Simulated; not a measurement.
Input deck for the program, then the block of the output on the nuclei.

The start is a structure deposited in the COD.

```yaml
crystal:
  lattice:
    - [4.735, 0.0, 0.0]
    - [0.0, 6.025, 0.0]
    - [0.0, 0.0, 5.21]
  atoms:
    - { symbol: Mo, position: [0.245, 0.125, 0.083] }
    - { symbol: Mo, position: [0.255, 0.375, 0.583] }
    - { symbol: Mo, position: [0.745, 0.375, 0.917] }
    - { symbol: Mo, position: [0.755, 0.125, 0.417] }
    - { symbol: Mo, position: [0.755, 0.875, 0.917] }
    - { symbol: Mo, position: [0.745, 0.625, 0.417] }
    - { symbol: Mo, position: [0.255, 0.625, 0.083] }
    - { symbol: Mo, position: [0.245, 0.875, 0.583] }
    - { symbol: C, position: [0.0, 0.375, 0.25] }
    - { symbol: C, position: [0.5, 0.125, 0.75] }
    - { symbol: C, position: [0.0, 0.625, 0.75] }
    - { symbol: C, position: [0.5, 0.875, 0.25] }
kpoints:
  mp_grid: { grid: [9, 7, 9] }
scf:
  occupations: { method: fermi_dirac, width: 0.05 }
hamiltonian:
  xc: pbe
  pseudopotentials: { kind: paw }
output:
  forces: true
  stress: true
  populations: true
  efg: { quadrupole_moments_barn: { Mo: -0.022 }, contact_densities: true }
relax:
  f_tol: 0.02
  max_steps: 60
```

```sh
dft run input.yaml --threads 4 --pin off --max-ram 8192MiB --backend cpu --events-out ev --progress --plain --runs-dir out
```

The run relaxes the ions first, and the block belongs to the relaxed positions.

Of the output, the block on the nuclei alone is shown; the set-up, the SCF iterations, energies, forces and stress are cut. One atom of each set with nearly equal values is shown.

```
--- PAW observables at the nuclei: V_zz in 10²¹ V/m², potentials from the cell's mean, atoms counted from 1 ---
  atom   1  Mo V_zz =    -5.894196   η = 0.5401   by run symmetry: allowed   C_q = +3.1355 MHz
            electrostatic potential = -6361.132738 V   contact ρ = 595261.513454 e/Å³
  atom   9  C  V_zz =    -0.207938   η = 0.8855   by run symmetry: allowed
            electrostatic potential = -427.555114 V   contact ρ = 869.330861 e/Å³
```

The relaxation (5 steps) took 35 s of wall time (2.2 min of CPU time) and 1.3 GiB at its peak, on 4 threads of Intel Xeon 6975P-C (Granite Rapids) (x86_64; 16 cores open to the job, memory cap 8.0 GiB, no GPU), a shared host with a load of 0.1 a core.

With no gap above 0.1 eV, as in a metal, the gradients can converge slowly in k. Without spin–orbit coupling (the program notes it for Mo) the gradients can shift by some per cent, and by up to a factor of two, as the program warns.
